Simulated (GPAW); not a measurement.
Runs of GPAW 26.7.0 on SiC. Symmetry: P6_3mc, No. 186, hexagonal system. Conventional cell: a = 3.076 Å, b = 3.076 Å, c = 10.071 Å, α = 90.00°, β = 90.00°, γ = 120.00°. Si (site symmetry 3m) is surrounded by 4 C at 1.88 to 1.89 Å. Around Si (site symmetry 3m) lie 4 C at 1.88 to 1.89 Å. C (site symmetry 3m) is surrounded by 4 Si at 1.88 to 1.89 Å. C (site symmetry 3m) is surrounded by 4 Si at 1.88 to 1.89 Å. The cell is a database's computed one.

```tsv
task	level	potentials or basis	cell	k mesh	eigensolver	maxiter	optimizer	fmax	max steps	other keys	mesh quality	gap on the mesh (eV)	pressure (GPa)	relaxed volume (Å³/atom)	largest force (eV/Å)
relaxation of cell and atoms	BLYP+D3	PAW data sets generated in the run's folder for this functional, pw	relaxed	6 × 6 × 2	davidson	150	LBFGS	0.02 eV/Å	40	-	coarse	2.52	0.0	(c)	0.01
relaxation of cell and atoms	TASK	GPAW PAW data sets (gpaw-data 1.2.1), pw	relaxed	6 × 6 × 2	-	150	FIRE	0.05 eV/Å	40	-	coarse	2.96	0.2	(a)	0.01
band structure	PBE	GPAW PAW data sets (gpaw-data 1.2.1), pw	as given	6 × 6 × 2	-	150	-	-	-	-	coarse	2.22	5.2	-	-
relaxation of cell and atoms	revPBE+D3(BJ)	the program's PAW data sets (release 1.2.1) made for this functional, pw	relaxed	6 × 6 × 2	-	150	FIRE	0.02 eV/Å	40	-	coarse	2.23	-0.1	10.24	-
band structure	SCAN	GPAW PAW data sets (gpaw-data 1.2.1), pw	as given	6 × 6 × 2	-	150	-	-	-	-	coarse	2.58	0.9	-	-
band structure	PW91	PAW data sets generated in the run's folder for this functional, pw	as given	6 × 6 × 2	-	150	-	-	-	-	coarse	2.25	4.7	-	-
relaxation of cell and atoms	PBE+D3(BJ)	GPAW PAW data sets (gpaw-data 1.2.1), pw	relaxed	6 × 6 × 2	-	150	LBFGS	0.02 eV/Å	60	-	coarse	2.22	0.0	10.34	0.01
relaxation of cell and atoms	PBEsol	PAW data sets generated in the run's folder for this functional, pw	relaxed	6 × 6 × 2	-	150	BFGS	0.02 eV/Å	40	-	coarse	(d)	0.0	(b)	0.01
single point	PBE	GPAW PAW data sets (gpaw-data 1.2.1), pw	as given	7 × 7 × 2	-	50	-	-	-	several, not listed	not flagged	2.40	5.2	-	-
```

Alike in all rows: no spin polarisation; cutoff (eV) 800; smearing fermi-dirac 0.05 eV.

**Question.** Fill in the values left out.

**Answer.** (a) 10.71; (b) 10.39; (c) 10.59; (d) 2.11.

Caveats: the real-space grid changes only in steps as the cell moves (some runs); the PAW data sets were made with another functional, which shifts forces and pressure a little (some runs); the forces don't sum to zero, a sign of grid noise (some runs); an odd mesh through Γ misses points on the zone boundary, where band edges often lie (some runs).

Cost: 9 timed runs behind this (inputs of 8 atoms) took 86 s to 18 min of wall time each (median 4.3 min), on one thread of Arm Neoverse N1 or Arm Neoverse V2. Among them: PBE single point, 86 s; PW91 band structure, 2.7 min; PBEsol cell relaxation, 3.5 min; revPBE+D3(BJ) cell relaxation, 5.7 min; PBE band structure, 6.8 min; TASK cell relaxation, 18 min. Each time covers all that its run computed. The hosts were shared, so the times are rough.
